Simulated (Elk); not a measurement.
# Ga (Cmcm) in Elk: convergence with k mesh

Aim: find how far k mesh must go before the results for Ga settle, at PBEsol. This setting moves, with any that are tied to it; all else stays.

All numbers are computed with Elk 11.2.3 (patched build); they aren't measurements. Logs are shortened: lines on timing, memory, paths and dates and some standing lists are left out, and cuts for length are marked.

## Step 1: The structure

It takes space group Cmcm (No. 63, orthorhombic). The conventional cell has a = 2.900 Å, b = 8.130 Å, c = 3.170 Å, α = 90.00°, β = 90.00°, γ = 90.00°. Ga (site symmetry m2m) has 8 Ga at 2.68 to 2.90 Å as nearest neighbours.

This isn't the form of Ga at room conditions, which is orthorhombic.

## Step 2: With k mesh 2 × 2 × 2

The input, elk.in:

```
tasks
  0

xctype
  22

rgkmax
  8.0

gmaxvr
  14.0

lmaxapw
  10

lmaxo
  10

nrmtscf
  1.5

nempty
  8

epspot
  1e-06

epsengy
  1e-05

maxscl
  120

stype
  3

swidth
  0.001837466

tforce
  .true.

sppath
  './'

avec
  2.74010288071 -7.68173669660 0.00000000000
  2.74010288071 7.68173669660 0.00000000000
  0.00000000000 0.00000000000 5.99043181506

atoms
  1
  'Ga.in'
  2
  0.1330000000 0.8670000000 0.7500000000   0.000 0.000 0.000
  0.8670000000 0.1330000000 0.2500000000   0.000 0.000 0.000

ngridk
  2 2 2
```

The input, Ga.in:

```
 'Ga'                                       : spsymb
 'gallium'                                  : spname
  -31.0000                                  : spzn
   127097.2539                              : spmass
  0.359211E-06    2.4000    55.5610    500    : rminsp, rmt, rmaxsp, nrmt
  11                                        : nstsp
   1   0   1   2.00000  T                   : nsp, lsp, ksp, occsp, spcore
   2   0   1   2.00000  T
   2   1   1   2.00000  T
   2   1   2   4.00000  T
   3   0   1   2.00000  T
   3   1   1   2.00000  T
   3   1   2   4.00000  T
   3   2   2   4.00000  F
   3   2   3   6.00000  F
   4   0   1   2.00000  F
   4   1   1   1.00000  F
   1                                        : apword
    0.1500   0  F                           : apwe0, apwdm, apwve
   0                                        : nlx
   4                                        : nlorb
   0   2                                    : lorbl, lorbord
    0.1500   0  F                           : lorbe0, lorbdm, lorbve
    0.1500   1  F
   1   2                                    : lorbl, lorbord
    0.1500   0  F                           : lorbe0, lorbdm, lorbve
    0.1500   1  F
   2   2                                    : lorbl, lorbord
    0.1500   0  F                           : lorbe0, lorbdm, lorbve
    0.1500   1  F
   2   2                                    : lorbl, lorbord
    0.1500   0  F                           : lorbe0, lorbdm, lorbve
   -0.7036   0  T
```

Potentials or basis: APW+lo.

Started as:

```bash
$ OMP_NUM_THREADS=2 elk
```

INFO.OUT:

```text
┌─────────────────────────┐
│ Elk code version 11.2.3 │
└─────────────────────────┘

All units are atomic (Hartree, Bohr, etc.)

┌─────────────────────────────────────────────────┐
│ Ground-state run starting from atomic densities │
└─────────────────────────────────────────────────┘

Lattice vectors :
   2.740102881      -7.681736697       0.000000000
   2.740102881       7.681736697       0.000000000
   0.000000000       0.000000000       5.990431815

Reciprocal lattice vectors :
   1.146523613     -0.4089690623       0.000000000
   1.146523613      0.4089690623      -0.000000000
  -0.000000000       0.000000000       1.048870182

Unit cell volume      :    252.1821896
Brillouin zone volume :   0.9836151152

Muffin-tin inner radius fraction :   0.1000000000E-01

Nuclei treated as point charges

Species : 1 (Ga)
 parameters loaded from : Ga.in
 name : gallium
 nuclear charge    :   -31.00000000
 electronic charge :    31.00000000
 atomic mass :    127097.2539
 muffin-tin radius :    2.400000000
 number of radial points in muffin-tin :    749
 inner part over the whole radius :   0.9932386014E-02
 number on inner part of muffin-tin    :    535
 approximate nuclear radius :   0.7562051033E-04
 number of mesh points to nuclear radius :    268
 atomic positions (lattice), magnetic fields (Cartesian) :
  1 :   0.13300000  0.36700000  0.25000000    0.00000000  0.00000000  0.00000000
  2 :  -0.13300000 -0.36700000 -0.25000000    0.00000000  0.00000000  0.00000000

Total number of atoms per unit cell :    2
Total muffin-tin volume :    115.8116716
 ratio of muffin-tin to unit cell volume :   0.4592381079

Spin treatment :
 spin-unpolarised

Number of Bravais lattice symmetries :    8
Number of crystal symmetries         :    8
Crystal has inversion symmetry
Real symmetric eigensolver will be used

k-point grid :      2     2     2
k-point offset :    0.000000000       0.000000000       0.000000000
k-point set is reduced with full crystal symmetry group
Total number of k-points :        6

Muffin-tin radius times maximum |G+k| :    8.000000000
 using average radius
Maximum |G+k| for APW functions       :    3.333333333
Maximum (1/2)|G+k|²                   :    5.555555556
Maximum |G| for potential and density :    14.00000000
Constant for pseudocharge density :    8
 order of it for each species :   15
 order of it for pair densities of each species (exact exchange by exxq0 0: 19) :   13
Radial integration step length :    1

G-vector grid sizes :     40    40    27
Number of G-vectors :    11665

Maximum angular momentum used for
 APW functions            :   10
 outer part of muffin-tin :   10
 inner part of muffin-tin :    2

Total nuclear charge    :   -62.00000000
[... 51 lines left out ...]
 total energy                :     -3885.5974113984
[... 9 lines left out ...]
Charges :
 core                        :    36.00000000
 valence                     :    26.00000000
 interstitial                :    2.815676968
 muffin-tins (core leakage)
  species : 1 (Ga)
   atom 1                    :    29.59216152     (  0.7933598463E-03)
   atom 2                    :    29.59216152     (  0.7933598463E-03)
 total in muffin-tins        :    59.18432303
 total calculated charge     :    61.99841403
 total charge                :    62.00000000
 error                       :   0.1585967096E-02

┌─────────────────┐
│ Loop number : 2 │
└─────────────────┘

Energies :
 Fermi                       :     0.76160960567023E-01
 sum of occupied eigenvalues :     -2233.3595606983
 electron kinetic            :      3959.4236643249
 core electron kinetic       :      3692.8309961470
 Coulomb                     :     -7696.8435616366
 Coulomb potential           :     -5997.8748895266
 nuclear-nuclear             :     -548.11518969225
 electron-nuclear            :     -8312.9579509683
 Madelung                    :     -4697.9061168733
 xc potential                :     -194.90833549657
 exchange                    :     -144.78486881671
 correlation                 :     -3.4376226161339
 electron entropic           :    -0.99004833560936E-03
 total energy                :     -3885.6433787929
[... 9 lines left out ...]
Charges :
 core                        :    36.00000000
 valence                     :    26.00000000
 interstitial                :    2.814642295
 muffin-tins (core leakage)
  species : 1 (Ga)
   atom 1                    :    29.59267885     (  0.7926278760E-03)
   atom 2                    :    29.59267885     (  0.7926278760E-03)
 total in muffin-tins        :    59.18535771
 total calculated charge     :    61.99841550
 total charge                :    62.00000000
 error                       :   0.1584504380E-02

RMS change in Kohn-Sham potential (target) :   0.9536358666E-01 (  0.1000000000E-05)
Absolute change in total energy (target)   :   0.4596739442E-01 (  0.1000000000E-04)

[... 12 loops left out; their totals and residuals stand in TOTENERGY.OUT and RMSDVS.OUT ...]

┌──────────────────┐
│ Loop number : 15 │
└──────────────────┘

Energies :
 Fermi                       :     0.16317332382093
 sum of occupied eigenvalues :     -2229.4896800817
 electron kinetic            :      3961.8059763024
 core electron kinetic       :      3693.0001622322
 Coulomb                     :     -7698.7540833485
 Coulomb potential           :     -5996.6937678111
 nuclear-nuclear             :     -548.11518969225
 electron-nuclear            :     -8317.8985782376
 Madelung                    :     -4700.4071994429
 xc potential                :     -194.60188857293
 exchange                    :     -144.94860982990
 correlation                 :     -3.4391833366420
 electron entropic           :    -0.11769193382353E-02
 total energy                :     -3885.3370771319
[... 9 lines left out ...]
Charges :
 core                        :    36.00000000
 valence                     :    26.00000000
 interstitial                :    2.757944736
 muffin-tins (core leakage)
  species : 1 (Ga)
   atom 1                    :    29.62102763     (  0.7571175819E-03)
   atom 2                    :    29.62102763     (  0.7571175819E-03)
 total in muffin-tins        :    59.24205526
 total calculated charge     :    61.99848647
 total charge                :    62.00000000
 error                       :   0.1513529666E-02

RMS change in Kohn-Sham potential (target) :   0.7446649842E-08 (  0.1000000000E-05)
Absolute change in total energy (target)   :   0.3547642336E-05 (  0.1000000000E-04)

Convergence targets achieved

┌──────────────────┐
│ Loop number : 16 │
└──────────────────┘

Energies :
 Fermi                       :     0.16317331395382
 sum of occupied eigenvalues :     -2229.4896806308
 electron kinetic            :      3961.8059755988
 core electron kinetic       :      3693.0001618633
 Coulomb                     :     -7698.7540832876
 Coulomb potential           :     -5996.6937677769
 nuclear-nuclear             :     -548.11518969225
 electron-nuclear            :     -8317.8985781909
 Madelung                    :     -4700.4071993991
 xc potential                :     -194.60188845268
 exchange                    :     -144.94860982928
 correlation                 :     -3.4391833365133
 electron entropic           :    -0.11769193360336E-02
 total energy                :     -3885.3370777739
[... 9 lines left out ...]
Charges :
 core                        :    36.00000000
 valence                     :    26.00000000
 interstitial                :    2.757944730
 muffin-tins (core leakage)
  species : 1 (Ga)
   atom 1                    :    29.62102764     (  0.7571175759E-03)
   atom 2                    :    29.62102764     (  0.7571175759E-03)
 total in muffin-tins        :    59.24205527
 total calculated charge     :    61.99848647
 total charge                :    62.00000000
 error                       :   0.1513529655E-02

┌──────────────────────────────┐
│ Self-consistent loop stopped │
└──────────────────────────────┘

Warning : core states of species 1 leak from the muffin-tin :   0.7571175759E-03

Wrote STATE.OUT

Warning : forces can be off the total's slope at a low rgkmax or by a GGA

Forces :
 species :    1 (Ga)
  atom :    1
   Hellmann-Feynman          :    -0.00000000    0.04589667    0.00000000
   IBS                       :     0.00000000   -0.06286251   -0.00000000
   total force               :     0.00000000   -0.01696584    0.00000000
   total magnitude           :     0.01696584
  atom :    2
   Hellmann-Feynman          :     0.00000000   -0.04589667   -0.00000000
   IBS                       :    -0.00000000    0.06286251    0.00000000
   total force               :    -0.00000000    0.01696584    0.00000000
   total magnitude           :     0.01696584
```

stdout:

```text
┌─────────────────────────────────┐
│ Elk code version 11.2.3 started │
└─────────────────────────────────┘

Info(readinput): the functional depends on the density's gradient
 twice the muffin-tin radial points are taken where nrmtscf is not given

┌──────────────────┐
│ Current task : 0 │
└──────────────────┘

Info(findsymcrys): atomic basis shift (lattice) :
   0.000000000      0.5000000000      0.5000000000
See GEOMETRY.OUT for new atomic positions

┌──────────────────┐
│ Elk code stopped │
└──────────────────┘
```

EIGVAL.OUT:

```text
6 : nkpt
    30 : nstsv

     1   0.000000000       0.000000000       0.000000000     : k-point, vkl
 (state, eigenvalue and occupancy below)
     1 -0.3373311896       2.000000000
     2 -0.3363867327       2.000000000
     3 -0.3331488654       2.000000000
     4 -0.3324232293       2.000000000
     5 -0.3255197191       2.000000000
     6 -0.3252706442       2.000000000
[... 22 lines left out ...]
    29   1.154077471       0.000000000
    30   1.154654498       0.000000000

     2  0.5000000000       0.000000000       0.000000000     : k-point, vkl
 (state, eigenvalue and occupancy below)
     1 -0.3342309389       2.000000000
     2 -0.3339887566       2.000000000
     3 -0.3311021414       2.000000000
     4 -0.3306621773       2.000000000
     5 -0.3304886719       2.000000000
     6 -0.3261097458       2.000000000
[... 124 lines left out ...]
     6  0.5000000000      0.5000000000      0.5000000000     : k-point, vkl
 (state, eigenvalue and occupancy below)
     1 -0.3346940094       2.000000000
     2 -0.3346940091       2.000000000
     3 -0.3313852123       2.000000000
     4 -0.3313852077       2.000000000
     5 -0.3266563277       2.000000000
     6 -0.3266563276       2.000000000
[... 22 lines left out ...]
    29   1.045224724       0.000000000
    30   1.045225443       0.000000000
```

Run time: 5.6 s. Hardware: 2 threads of Arm Neoverse V1, shared host; peak memory 0.11 GiB.

What came out:

```
Free energy                          : -105725.4079 eV
Largest force                        : 0.872 eV/Å
Band gap on the k mesh               : none (metal or under the smearing width)
Density of states at the Fermi level : 4.02 states/eV per cell
```

## Step 3: With k mesh 4 × 4 × 3

Changes to elk.in since step 2:

```diff
@@ -58,2 +58,2 @@
 ngridk
-  2 2 2
+  4 4 3
```

Ga.in is that of step 2.

Potentials or basis: APW+lo.

Started as:

```bash
$ OMP_NUM_THREADS=2 elk
```

Run time: 9.6 s. Hardware: 2 threads of Arm Neoverse V1, shared host; peak memory 0.1 GiB.

Results:

```yaml
Free_energy: -105724.8627 eV
Largest_force: 0.033 eV/Å
Band_gap_on_the_k_mesh: none (metal or under the smearing width)
Density_of_states_at_the_Fermi_level: 2.24 states/eV per cell
```

## Step 4: With k mesh 5 × 5 × 4

Changes to elk.in since step 3:

```diff
@@ -58,2 +58,2 @@
 ngridk
-  4 4 3
+  5 5 4
```

Ga.in is that of step 3.

Started as:

```bash
$ OMP_NUM_THREADS=2 elk
```

Run time: 16 s. Hardware: 2 threads of Arm Neoverse V1, shared host; peak memory 0.11 GiB.

What came out:

```
Free energy                          : -105724.9548 eV
Largest force                        : 0.314 eV/Å
Band gap on the k mesh               : none (metal or under the smearing width)
Density of states at the Fermi level : 0.53 states/eV per cell
```

## Step 5: With k mesh 6 × 6 × 5

Changes to elk.in since step 4:

```diff
@@ -58,2 +58,2 @@
 ngridk
-  5 5 4
+  6 6 5
```

Ga.in is that of step 4.

Started as:

```bash
$ OMP_NUM_THREADS=2 elk
```

Run time: 22 s. Hardware: 2 threads of Arm Neoverse V1, shared host; peak memory 0.11 GiB.

What came out:

```yaml
Free_energy: -105724.9127 eV
Largest_force: 0.159 eV/Å
Band_gap_on_the_k_mesh: none (metal or under the smearing width)
Density_of_states_at_the_Fermi_level: 0.64 states/eV per cell
```

## Step 6: With k mesh 8 × 8 × 6

Changes to elk.in since step 5:

```diff
@@ -58,2 +58,2 @@
 ngridk
-  6 6 5
+  8 8 6
```

Ga.in is that of step 5.

Potentials or basis: APW+lo.

Started as:

```bash
$ OMP_NUM_THREADS=2 elk
```

Wall time 46 s (2 threads of Arm Neoverse V1, shared host); peak memory 0.12 GiB.

What came out:

| Quantity | Value |
| --- | --- |
| Free energy | -105724.9097 eV |
| Largest force | 0.136 eV/Å |
| Band gap on the k mesh | none (metal or under the smearing width) |
| Density of states at the Fermi level | 0.90 states/eV per cell |

## Step 7: With k mesh 10 × 10 × 8

Changes to elk.in since step 6:

```diff
@@ -58,2 +58,2 @@
 ngridk
-  8 8 6
+  10 10 8
```

Ga.in is that of step 6.

Started as:

```bash
$ OMP_NUM_THREADS=2 elk
```

Run time: 82 s. Hardware: 2 threads of Arm Neoverse V1, shared host; peak memory 0.13 GiB.

Results:

* Free energy: -105724.9439 eV
* Largest force: 0.210 eV/Å
* Band gap on the k mesh: none (metal or under the smearing width)
* Density of states at the Fermi level: 0.33 states/eV per cell

## Step 8: With k mesh 12 × 12 × 10

Changes to elk.in since step 7:

```diff
@@ -58,2 +58,2 @@
 ngridk
-  10 10 8
+  12 12 10
```

Ga.in is that of step 7.

Started as:

```bash
$ OMP_NUM_THREADS=2 elk
```

Run time: 2.2 min. Hardware: 2 threads of Arm Neoverse V1, shared host; peak memory 0.14 GiB.

The run converged. Its results:

| Item | Value |
| --- | --- |
| Free energy | -105724.9122 eV |
| Largest force | 0.193 eV/Å |
| Band gap on the k mesh | none (metal or under the smearing width) |
| Density of states at the Fermi level | 0.74 states/eV per cell |

## Step 9: With k mesh 14 × 14 × 12

Changes to elk.in since step 8:

```diff
@@ -58,2 +58,2 @@
 ngridk
-  12 12 10
+  14 14 12
```

Ga.in is that of step 8.

Potentials or basis: APW+lo.

Started as:

```bash
$ OMP_NUM_THREADS=2 elk
```

Run time: 3.4 min. Hardware: 2 threads of Arm Neoverse V1, shared host; peak memory 0.15 GiB.

The run converged. Its results:

| Property | Result |
| --- | --- |
| Free energy | -105724.9186 eV |
| Largest force | 0.202 eV/Å |
| Band gap on the k mesh | none (metal or under the smearing width) |
| Density of states at the Fermi level | 0.86 states/eV per cell |

## Step 10: Result

```
      k mesh  energy less the tightest run, at zero smearing (meV/atom)  largest force (eV/Å)  SCF cycles  CPU time (s)  peak memory (GiB)
   2 × 2 × 2                                                    -238.35                 0.872          16           9.1               0.11
   4 × 4 × 3                                                      30.64                 0.033          16            17                0.1
   5 × 5 × 4                                                     -18.62                 0.314          16            30               0.11
   6 × 6 × 5                                                       2.71                 0.159          16            41               0.11
   8 × 8 × 6                                                       4.48                 0.136          16            89               0.12
 10 × 10 × 8                                                     -13.58                 0.210          16           160               0.13
12 × 12 × 10                                                       3.09                 0.193          16           270               0.14
14 × 14 × 12                                                       0.00                 0.202          16           410               0.15
```

Not settled before the last step: the energy (to 1 meV/atom), the largest force (to 0.005 eV/Å). Meshes of other sizes hit other points, so gaps and Fermi surfaces needn't settle smoothly. The tightest run that finished is the yardstick and may itself not be fully converged.

Caveats: forces at this basis size can be off by some per cent; some core charge leaks from the spheres.
